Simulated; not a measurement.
LaSi3Rh:

```
La Rh Si
1.0
    -2.13487    2.13487    4.93463
     2.13487   -2.13487    4.93463
     2.13487    2.13487   -4.93463
La Rh Si
1 1 3
Direct
  0.99950 0.99950 0.00000
  0.65453 0.65453 0.00000
  0.76202 0.26202 0.50000
  0.26202 0.76202 0.50000
  0.41193 0.41193 0.00000
```

The cell is a database's computed one.

Base run:

| Item | Value |
| --- | --- |
| Program | unnamed code |
| Functional | PBEsol |
| Potentials or basis | built-in PAW |
| Cutoff | 420 eV |
| Density cutoff | 1680 eV |
| k mesh | 9 × 9 × 9 |
| Occupations | fermi-dirac, width 0.05 eV |
| Spin | no spin polarisation |
| Hubbard terms | La f U = 8 eV, Rh d U = 8 eV |

Its results: band gap on the k mesh none (metal or under the smearing width); pressure -1.6 GPa; largest force 0.250 eV/Å.

Q: The run is repeated on the same cell with these changes: hubbard terms from La f U = 8 eV, Rh d U = 8 eV to La f U = 1 eV, Rh d U = 1 eV. What comes out?

A: Band gap on the k mesh none (metal or under the smearing width); pressure -2.6 GPa; largest force 0.087 eV/Å.

Caveats: the magnetic or orbital state may not be the lowest; U without spin polarisation on a metal has little footing; the PAW data sets come from PBE, with cores solved anew for the run's functional, which leaves a small shift of forces and pressure; the U is typed as a test and isn't derived for this compound; the density of states is complete only up to the lowest level of the last band computed.

Not every run made on this cell is shown here.

Cost: of two timed runs behind this (inputs of 5 atoms), the shorter took 63 s of wall time and the longer 76 s, on one thread of Intel Xeon at 2.3 GHz. Launch command: `dft run input.yaml --threads 1 --pin off --max-ram 3584MiB --backend cpu --events-out ev --progress --plain --runs-dir out`. The hosts were shared, so the times are rough. The program was a development build.
